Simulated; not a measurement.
# Zn on a Ga site in GaP

Theory: DFT PBE, scalar-relativistic, plane waves, PAW. (420 eV cutoff, 2×2×2 k-mesh, shifted by half a step, Gaussian smearing of 0.01 eV, collinear spin in charge 0 alone)

Host crystal, relaxed:

```
CELL_PARAMETERS angstrom
0.00000 2.75256 2.75256
2.75256 0.00000 2.75256
2.75256 2.75256 0.00000
ATOMIC_POSITIONS crystal
Ga 0.00000 0.00000 0.00000
P 0.75000 0.75000 0.75000
```

Supercell of 32 atoms, rows in host cell vectors: 1 -3 1; 1 1 -3; 1 1 1. Atoms relax at the host's cell from a start displaced at random by 0.06 Å near the defect, so other minima may exist. The cell is small, so energies carry finite-size errors of tenths of an eV. The host's Kohn–Sham gap is 1.58 eV. Atoms are taken from and returned to the elements' standard states. Charged cells are corrected for image charges with the computed static dielectric tensor (mean 12.9) and aligned with the host's potential at far atoms (alignment terms reach 0.05 eV; the program doubts the alignment in some charges, where it is up to 0.05 eV). No band-filling term is added, and the Fermi level counts from the host's valence band top.

Starting moments were lost in some runs.

Defect: Zn on a Ga site set at (0.000, 0.000, 0.000) of the host cell. Before relaxation its nearest neighbours are 4 P at 2.38 Å.

| charge | E_f at the valence band top (eV) | over the neutral state (eV) | moment (μB) | largest move (Å) | atoms near the site |
| --- | --- | --- | --- | --- | --- |
| 0 | 1.24 | 0.00 | 0.50 | 0.02 | 3 P at 2.38 Å, 1 P at 2.40 Å |
| -1 | 1.03 | -0.21 | 0.00 | 0.03 | 4 P at 2.37 Å |

Among the charges computed the stable one is -1 at the valence band top and stays so across the gap. In charge 0 the extra carrier would gain by moving to a band edge of the host, so it isn't bound in the gap. In charge 0 the cell has partly filled bands: a level of the defect may be part filled, the carrier may sit in the host's bands, or levels may cross between the k points, so transitions that involve it are doubtful. Fractional moments come from partly filled bands of the small cell.

Cost: 3 runs of about 64 core-minutes in all, on Arm Neoverse V1 (shared hosts).